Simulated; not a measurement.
Ba2N

Level of theory: DFT, PBE, scalar-relativistic, no spin polarisation; plane waves to 420 eV with PAW datasets, Γ-centred 10×10×10 mesh, 0.05 eV Gaussian smearing. The datasets are the program's generated set soft_2.

```
Ba N
1.0
     2.01220    1.16174    7.58423
    -2.01220    1.16174    7.58423
     0.00000   -2.32349    7.58423
Ba N
2 1
Direct
  0.26778 0.26778 0.26778
  0.73222 0.73222 0.73222
  0.00000 0.00000 0.00000
```

The chain of runs began from a cell as deposited in COD, expanded in volume.

The run above is the reference. The same cell was run again with other input settings; several of them aren't fit for production, so the rows show the settings' effect and aren't properties of the material.

```tsv
keys changed	outcome	ΔE (meV/atom)	P (GPa)	gap on the mesh (eV)	cell moment (μB)	largest force component (eV/Å)	SCF iterations	rough core-seconds	new warnings
none (reference)	converged	0.0	0.0	metal	–	0.000	–	–	–
hamiltonian.xc: "pbe" → "lda"; scf.occupations.method: "gaussian" → "cold"; scf.occupations.width: 0.05 → 0.01; scf.n_extra_bands: 1	converged	–	-2.9	metal	–	0.389	8	8	–
basis.ecutwfc: 420 → "400 eV"	converged	1.9	0.0	metal	–	0.000	8	9	cutoff below recommended
basis.ecutwfc: 420 → "700 eV"; scf.mixing.algorithm: "msr1"; scf.mixing.beta: 0.3; scf.mixing.ndim: 2	converged	-1.7	0.0	metal	–	0.001	18	28	–
basis.ecutwfc: 420 → "350 eV"	converged	19.1	0.0	metal	–	0.001	8	7	cutoff below recommended
crystal.symmetry: {"detect": false}; hamiltonian.xc: "pbe" → "rpbe"	converged	–	1.3	metal	–	0.134	8	70	–
basis.xc_grid: 4	converged	0.0	0.0	metal	–	0.000	8	10	–
basis.ecutrho_ratio: 4 → 12; scf.lower_state_search: "off"	converged	0.0	0.0	metal	–	0.000	8	15	–
```

ΔE is the energy with the smearing extrapolated to zero. It is left out where the change alters the Hamiltonian or the spin treatment. The varied runs start from atomic densities (corrected by the program's trained start where that serves), with the default search for lower states unless a row changes it.

(1) What happens with these changes: basis.ecutwfc: 420 → "51.4 Ry"; scf.algorithm: "direct_min"?

Answer:

(1) outcome converged, ΔE (meV/atom) -1.7, P (GPa) 0.0, gap on the mesh (eV) metal, largest force component (eV/Å) 0.000, SCF iterations 6, rough core-seconds 80.

1 further run (cut off, refused for memory, with changed atoms or starts, or in doubt) is left out.

Of the reference: No spin–orbit coupling, a notable omission for heavy elements. The cell is a metal with an odd number of electrons, and spin polarisation wasn't tried.

Hardware for the timed runs behind this: 4 threads of Arm Neoverse V2. The hosts were shared, and the program was a development build.
